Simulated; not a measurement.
LaMg3: levels along high-symmetry lines

```
La Mg
1.0
     0.00000    3.74650    3.74650
     3.74650    0.00000    3.74650
     3.74650    3.74650    0.00000
La Mg
1 3
Direct
  0.00000 0.00000 0.00000
  0.50000 0.50000 0.50000
  0.25000 0.25000 0.25000
  0.75000 0.75000 0.75000
```

Atom numbers follow the list: La1, Mg2, Mg3, Mg4.

The cell is COD entry 1522791, as deposited and not checked against the literature; nothing was relaxed. It is an old determination, and later ones may differ.

No spin–orbit coupling, which matters for the heavy atoms here.

Theory: DFT, LDA, all-electron LAPW, scalar-relativistic.

Numerical set-up: a Γ-centred 9×9×9 k mesh, Fermi–Dirac smearing of 0.03 eV, basis error target 0.5 meV/atom, no spin polarisation.

Points in fractions of the reciprocal vectors of this cell: Γ (0, 0, 0), X (0.5, 0, 0.5), U (0.625, 0.25, 0.625), K (0.375, 0.375, 0.75), L (0.5, 0.5, 0.5), W (0.5, 0.25, 0.75). The path runs Γ–X–U–K–Γ–L–W–X. Energies are in eV from the Fermi level; (×n) counts levels within 4 meV of each other, which need not be degenerate by symmetry.

Question: Metal or insulator at this level of theory?

Answer: No gap opens: metallic or semimetallic.

Question: Tabulate bands 26 to 31, counted from the lowest band of the run, along the path.

Answer: 
| k (1/Å) | point | band 26 | band 27 | band 28 | band 29 | band 30 | band 31 |
| --- | --- | --- | --- | --- | --- | --- | --- |
| 0.00 | Γ | -0.80 | -0.80 | -0.80 | 0.75 | 0.80 | 0.80 |
| 0.12 |  | -0.96 | -0.80 | -0.80 | 0.37 | 0.83 | 0.88 |
| 0.24 |  | -1.28 | -0.77 | -0.77 | -0.28 | 0.92 | 1.12 |
| 0.36 |  | -1.62 | -0.93 | -0.70 | -0.70 | 1.05 | 1.31 |
| 0.48 |  | -1.92 | -1.52 | -0.59 | -0.59 | 1.21 | 1.44 |
| 0.60 |  | -2.14 | -2.02 | -0.45 | -0.45 | 1.36 | 1.50 |
| 0.72 |  | -2.46 | -2.28 | -0.31 | -0.31 | 1.05 | 1.46 |
| 0.84 | X | -2.70 | -2.32 | -0.24 | -0.24 | 0.85 | 1.48 |
| 0.88 |  | -2.70 | -2.33 | -0.28 | -0.25 | 0.90 | 1.47 |
| 0.92 |  | -2.69 | -2.35 | -0.38 | -0.27 | 1.03 | 1.42 |
| 0.97 |  | -2.69 | -2.38 | -0.49 | -0.30 | 1.20 | 1.36 |
| 1.01 |  | -2.68 | -2.43 | -0.58 | -0.34 | 1.28 | 1.36 |
| 1.05 |  | -2.67 | -2.51 | -0.63 | -0.39 | 1.19 | 1.50 |
| 1.09 |  | -2.65 | -2.62 | -0.63 | -0.44 | 1.09 | 1.53 |
| 1.14 | U | -2.72 | -2.63 | -0.59 | -0.48 | 0.98 | 1.52 |
| 1.21 |  | -2.80 | -2.56 | -0.84 | -0.21 | 0.92 | 1.52 |
| 1.28 |  | -2.86 | -2.44 | -1.09 | 0.09 | 0.84 | 1.51 |
| 1.36 |  | -2.89 | -2.34 | -1.25 | 0.31 | 0.75 | 1.51 |
| 1.43 |  | -2.89 | -2.34 | -1.25 | 0.31 | 0.75 | 1.51 |
| 1.50 |  | -2.86 | -2.44 | -1.09 | 0.09 | 0.84 | 1.51 |
| 1.58 |  | -2.80 | -2.56 | -0.84 | -0.21 | 0.92 | 1.52 |
| 1.65 | K | -2.72 | -2.63 | -0.59 | -0.48 | 0.98 | 1.52 |
| 1.78 |  | -2.65 | -2.54 | -0.58 | -0.20 | 0.61 | 1.48 |
| 1.90 |  | -2.37 | -2.24 | -0.59 | 0.23 | 0.43 | 1.40 |
| 2.03 |  | -2.13 | -1.75 | -0.49 | -0.12 | 0.91 | 1.30 |
| 2.16 |  | -1.80 | -1.26 | -0.41 | -0.28 | 0.66 | 1.18 |
| 2.28 |  | -1.40 | -0.91 | -0.63 | 0.05 | 0.52 | 1.05 |
| 2.41 |  | -1.00 | -0.81 | -0.76 | 0.47 | 0.66 | 0.88 |
| 2.54 | Γ | -0.80 | -0.80 | -0.80 | 0.75 | 0.80 | 0.80 |
| 2.64 |  | -0.95 | -0.78 | -0.78 | 0.62 | 0.62 | 0.84 |
| 2.75 |  | -1.30 | -0.74 | -0.74 | 0.41 | 0.41 | 0.86 |
| 2.85 |  | -1.72 | -0.72 | -0.72 | 0.32 | 0.32 | 0.72 |
| 2.95 |  | -2.17 | -0.77 | -0.77 | 0.42 | 0.42 | 0.59 |
| 3.06 |  | -2.64 | -0.86 | -0.86 | 0.53 | 0.67 | 0.67 |
| 3.16 |  | -3.12 | -0.92 | -0.92 | 0.54 | 0.98 | 0.98 |
| 3.26 | L | -3.49 | -0.95 | -0.95 | 0.58 | 1.19 | 1.19 |
| 3.35 |  | -3.48 | -1.07 | -0.93 | 0.69 | 0.94 | 1.14 |
| 3.43 |  | -3.45 | -1.36 | -0.87 | 0.59 | 0.90 | 1.09 |
| 3.52 |  | -3.39 | -1.68 | -0.84 | 0.29 | 0.88 | 1.24 |
| 3.60 |  | -3.23 | -1.99 | -0.94 | 0.17 | 0.80 | 1.40 |
| 3.69 |  | -2.97 | -2.27 | -1.20 | 0.30 | 0.74 | 1.49 |
| 3.77 |  | -2.71 | -2.48 | -1.49 | 0.54 | 0.70 | 1.53 |
| 3.86 | W | -2.58 | -2.58 | -1.64 | 0.69 | 0.69 | 1.47 |
| 3.92 |  | -2.61 | -2.54 | -1.58 | 0.50 | 0.87 | 1.47 |
| 3.98 |  | -2.64 | -2.49 | -1.41 | 0.31 | 1.03 | 1.44 |
| 4.04 |  | -2.66 | -2.44 | -1.18 | 0.13 | 1.17 | 1.38 |
| 4.10 |  | -2.68 | -2.40 | -0.90 | -0.02 | 1.28 | 1.29 |
| 4.16 |  | -2.69 | -2.36 | -0.61 | -0.14 | 1.13 | 1.38 |
| 4.22 |  | -2.70 | -2.33 | -0.36 | -0.22 | 0.95 | 1.45 |
| 4.28 | X | -2.70 | -2.32 | -0.24 | -0.24 | 0.85 | 1.48 |

Time and hardware: the run behind this (4 atoms in its input) needed 54 s of wall time on one thread of Arm Neoverse V1, with a peak memory of 0.37 GiB. Launch command: `dft run input.yaml --threads 1 --pin off --max-ram 4096MiB --backend cpu --events-out ev --progress --plain --runs-dir out`. The host was shared with other jobs. The program was a development build.
